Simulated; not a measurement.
Density of states of Ag3Sn (Pmmn, a = 4.888 Å, b = 6.042 Å, c = 5.261 Å, α = 90.00°, β = 90.00°, γ = 90.00°), in states per eV and primitive cell, averaged over bins of 0.3 eV. Level of theory: DFT PBE, scalar-relativistic, plane waves, PAW.

Settings: cutoff 420 eV, Γ-centred mesh 8×6×8 on the computed 8-atom cell, Gaussian smearing of 0.10 eV; no spin polarisation.

The cell is relaxed at this level. The states (both spins) are summed by tetrahedra on a 12×9×12 mesh at the self-consistent density. Energies are bin centres; the table starts no lower than −8 eV and ends at 6 eV, or lower where the solved bands end.

It is a metal at this level.

```
E − E_F (eV) total Ag 4d Sn 5p Ag 5s Sn 5s
       -6.20   6.39   3.49   1.34   1.41   0.08
       -5.90  11.58   8.45   1.66   1.32   0.08
       -5.60  25.34  22.40   1.50   1.26   0.06
       -5.30  25.93  24.15   0.80   0.74   0.09
       -5.00  23.44  21.88   0.77   0.55   0.10
       -4.70  24.22  22.76   0.88   0.34   0.09
       -4.40  25.64  24.55   0.55   0.32   0.10
       -4.10  26.86  25.98   0.36   0.22   0.20
       -3.80  20.57  19.87   0.23   0.19   0.19
       -3.50  10.59  10.23   0.13   0.11   0.10
       -3.20   4.48   2.82   0.75   0.65   0.17
       -2.90   2.98   1.54   0.64   0.49   0.23
       -2.60   2.75   1.17   0.77   0.49   0.23
       -2.30   2.70   0.95   0.93   0.47   0.23
       -2.00   3.13   0.97   1.23   0.52   0.26
       -1.70   3.14   0.84   1.28   0.55   0.29
       -1.40   2.69   0.61   1.20   0.47   0.24
       -1.10   2.69   0.53   1.26   0.48   0.21
       -0.80   3.05   0.55   1.42   0.58   0.24
       -0.50   2.59   0.42   1.24   0.49   0.20
       -0.20   2.24   0.33   1.12   0.41   0.14
        0.10   2.19   0.30   1.10   0.40   0.14
        0.40   2.00   0.25   1.00   0.38   0.11
        0.70   2.03   0.22   0.93   0.47   0.13
        1.00   1.81   0.17   0.69   0.51   0.16
        1.30   2.69   0.23   0.80   1.00   0.23
        1.60   3.12   0.21   0.78   1.26   0.26
        1.90   2.86   0.18   0.84   1.03   0.22
        2.20   2.34   0.13   0.63   0.90   0.15
        2.50   2.08   0.12   0.54   0.83   0.08
        2.80   3.35   0.18   0.76   1.49   0.06
        3.10   3.29   0.16   0.82   1.38   0.05
        3.40   3.79   0.16   0.96   1.54   0.04
        3.70   3.71   0.13   0.91   1.41   0.04
        4.00   3.65   0.11   0.83   1.28   0.04
        4.30   3.56   0.10   0.77   1.11   0.03
        4.60   3.31   0.07   0.63   0.97   0.02
        4.90   3.26   0.07   0.58   0.83   0.02
        5.20   3.41   0.06   0.50   0.73   0.02
        5.50   3.23   0.05   0.44   0.64   0.02
        5.80   3.56   0.04   0.43   0.60   0.02
```

The columns after the total are the main Löwdin projections on the occupied valence shells of the potentials; 2 others are left out. The rest of the total lies in those, in shells that are empty in the free atom, which aren't projected, and between the atoms.

Cost: 1 run of about 2 core-minutes, on AMD EPYC 9R45 (Zen 5) (shared hosts).